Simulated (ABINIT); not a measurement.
SnAs:

```xyz
2
Lattice="0.0000 2.8405 2.8405 2.8405 0.0000 2.8405 2.8405 2.8405 0.0000" Properties=species:S:1:pos:R:3 pbc="T T T"
Sn    0.0000    0.0000    0.0000
As    2.8405    2.8405    2.8405
```

Base run:

```yaml
Program: ABINIT 10.8.3 (patched build)
Functional: SOGGA
Potentials_or_basis: JTH PAW PBE v2.0
Cutoff: 599 eV
k_mesh: 8 × 8 × 8
Occupations: fermi-dirac, width 0.05 eV
Spin: spin-orbit coupling, no magnetisation
```

Its results: band gap on the k mesh none (metal or under the smearing width); pressure 0.1 GPa.

Problem. The run is repeated on the same cell with these changes: functional from SOGGA to PBEsol; spin from spin-orbit coupling, no magnetisation to no spin polarisation. What comes out?

Solution. Band gap on the k mesh none (metal or under the smearing width); pressure 1.4 GPa.

Several settings changed at once, so the effect can't be laid on one alone.

Caveats: the PAW data sets were made with another functional, which shifts forces and pressure a little; spin-orbit coupling is left out, which moves the levels of the heavy elements (some runs).

Wall time of the runs with 2 atoms in the input: PBEsol band structure, 2.7 min; SOGGA band structure with spin-orbit coupling, 13 min. They ran on one thread of Arm Neoverse V1. Launch command: `abinit run.abi > log 2>&1`. Each time covers all that its run computed. The hosts were shared with other jobs.
